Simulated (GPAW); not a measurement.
Crystal: CdSe (Cadmoselite).

```
Cd Se
1.0
     4.30000    0.00000    0.00000
    -2.15000    3.72391    0.00000
     0.00000    0.00000    7.02000
Cd Se
2 2
Direct
  0.66667 0.33333 0.50000
  0.33333 0.66667 0.00000
  0.66667 0.33333 0.88500
  0.33333 0.66667 0.38500
```

```yaml
Program: GPAW 26.7.0
Task: relaxation of cell and atoms
Functional: PW91
Potentials_or_basis: PAW data sets generated in the run's folder for this functional
Cutoff: 600 eV
Basis: pw
k_mesh: 5 × 5 × 3
Occupations: fermi-dirac, width 0.05 eV
Spin: no spin polarisation
```

At the start: pressure 2.6 GPa; volume 28.10 Å³/atom.

**Question.** Where does the relaxation end?

**Answer.** Over 13 steps the energy falls by 15.8 meV/atom and the volume is 29.51 Å³/atom (+5.0 %); space group P6_3mc (No. 186, to 0.05 Å).

Step by step:
```
step  energy change (eV)  largest force (eV/Å)  pressure (GPa)  volume (Å³)
   1              0.0000                0.2853            2.63       112.41
   2             -0.0140                0.2435            2.32       112.97
   3             -0.0601                0.0397            0.49       116.85
   4             -0.0608                0.0496            0.34       117.22
   5             -0.0619                0.0433            0.10       117.83
   6             -0.0626                0.0186           -0.04       118.18
   7             -0.0628                0.0035           -0.05       118.20
   8             -0.0628                0.0108           -0.02       118.13
   9             -0.0628                0.0131           -0.01       118.09
  10             -0.0629                0.0154            0.03       118.00
  11             -0.0630                0.0144            0.05       117.94
  12             -0.0631                0.0083            0.05       117.95
  13             -0.0631                0.0022            0.02       118.02
```

Final structure:
```yaml
crystal:
  lattice:
    - [4.37115, 0.00000, 0.00000]
    - [-2.18558, 3.78553, 0.00000]
    - [0.00000, 0.00000, 7.13252]
  atoms:
    - { symbol: Cd, position: [0.66667, 0.33333, 0.50468] }
    - { symbol: Cd, position: [0.33333, 0.66667, 0.00468] }
    - { symbol: Se, position: [0.66667, 0.33333, 0.88040] }
    - { symbol: Se, position: [0.33333, 0.66667, 0.38040] }
```

Caveat: the real-space grid changes only in steps as the cell moves.

The PW91 cell relaxation behind this (4 atoms in its input) needed 3.2 min of wall time on one thread of Intel Xeon Platinum 8581C (Emerald Rapids). The host was shared, so the time is rough.
